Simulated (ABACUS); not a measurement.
A run of ABACUS 3.10.1:

File INPUT:

```
INPUT_PARAMETERS
suffix              TiRu
calculation         scf
basis_type          lcao
pseudo_dir          ./
orbital_dir         ./
symmetry            1
dft_functional      pbe
ecutwfc             100
pseudo_rcut         10
nspin               1
nbands              18
ks_solver           genelpa
smearing_method     fd
smearing_sigma      0.00367493
scf_thr             1e-07
scf_nmax            100
mixing_type         broyden
mixing_beta         0.7
cal_force           1
cal_stress          1
out_mul             1
```

Contents of STRU:

```
ATOMIC_SPECIES
Ru 101.0700 Ru.upf
Ti 47.8670 Ti.upf

NUMERICAL_ORBITAL
Ru_confined-atom_7au_4s3p3d1f.orb
Ti_confined-atom_7au_4s3p3d1f.orb

LATTICE_CONSTANT
1.8897261246

LATTICE_VECTORS
3.0670000000 0.0000000000 0.0000000000
0.0000000000 3.0670000000 0.0000000000
0.0000000000 0.0000000000 3.0670000000

ATOMIC_POSITIONS
Direct

Ru
0.0
1
0.0000000000 0.0000000000 0.0000000000 1 1 1

Ti
0.0
1
0.5000000000 0.5000000000 0.5000000000 1 1 1
```

Contents of KPT:

```
K_POINTS
0
Gamma
9 9 9 0 0 0
```

Potentials or basis: PseudoDojo NC SR 0.4.1 PBE standard, TZDP LCAO (the cutoffs set its grid).

The run is started by

```console
$ OMP_NUM_THREADS=1 mpirun -np 4 abacus > log
```

Hardware: 4 MPI ranks on AMD EPYC 7B13 (Zen 3), on a shared host.

Q: How long does it take, and how much memory?

A: Run time: 9.5 s on 4 MPI ranks on AMD EPYC 7B13 (Zen 3), on a shared host, peak memory 0.56 GiB a rank. Counts: scf iterations 10, k points 35, bands 18, basis 70, ranks 4.
